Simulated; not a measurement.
Wanted: the native input for a run.

```
Task                                : band structure
Functional                          : r2SCAN
Potentials or basis                 : built-in PAW
Cutoff                              : 500 eV (not typed: the program's choice for these potentials)
k mesh                              : 7 × 7 × 7
Occupations                         : fermi-dirac, width 0.05 eV
Spin                                : no spin polarisation
Path                                : [["G", "X", "M", "G", "R", "X"], ["M", "R"]]
Points for each segment of the path : 14
```

Crystal: HfPbO3.

```
Pb Hf O
1.0
     4.15548    0.00000    0.00000
     0.00000    4.15548    0.00000
     0.00000    0.00000    4.15548
Pb Hf O
1 1 3
Direct
  0.00000 0.00000 0.00000
  0.50000 0.50000 0.50000
  0.50000 0.50000 0.00000
  0.50000 0.00000 0.50000
  0.00000 0.50000 0.50000
```

The cell comes from a database or a generator and needn't be the stable form of this composition.

The input as run:

input.yaml

```yaml
crystal:
  lattice:
    - [4.155481, 0.0, 0.0]
    - [0.0, 4.155481, 0.0]
    - [0.0, 0.0, 4.155481]
  atoms:
    - { symbol: Pb, position: [0.0, 0.0, 0.0] }
    - { symbol: Hf, position: [0.5, 0.5, 0.5] }
    - { symbol: O, position: [0.5, 0.5, 0.0] }
    - { symbol: O, position: [0.5, 0.0, 0.5] }
    - { symbol: O, position: [0.0, 0.5, 0.5] }
hamiltonian:
  xc: r2scan
  pseudopotentials: { kind: paw }
kpoints:
  mp_grid: { grid: [7, 7, 7] }
  band_path:
    path:
      - [[0.0, 0.0, 0.0], [0.0, 0.5, 0.0], [0.5, 0.5, 0.0], [0.0, 0.0, 0.0], [0.5, 0.5, 0.5], [0.0, 0.5, 0.0]]
      - [[0.5, 0.5, 0.0], [0.5, 0.5, 0.5]]
    npoints: 14
scf:
  occupations: { method: fermi_dirac, width: 0.05 }
  n_extra_bands: 12
output:
  forces: true
  stress: true
  eigenvalues: true
  fatbands: false
```

Potentials or basis: built-in PAW.

Launch:

```sh
$ dft run input.yaml --threads 2 --pin off --max-ram 5632MiB --backend cpu --events-out ev --progress --plain --runs-dir out
```

It gave:

The pressure is -2.9 GPa, the band gap on the k mesh is 3.17 eV, indirect (least direct gap 3.25 eV) and the band gap along the path is 2.88 eV, indirect (least direct gap 2.90 eV).

Caveat: the k mesh misses the band edges, so the gap on the mesh is wider than the one along the path; spin-orbit coupling is left out, which as a rule narrows the gap of such compounds by several tenths of an eV; the PAW data sets come from PBE, with cores solved anew for the run's functional, which leaves a small shift of forces and pressure.

It took 8.2 s on 2 threads of Arm Neoverse V2, on a shared host, peak memory 0.53 GiB.
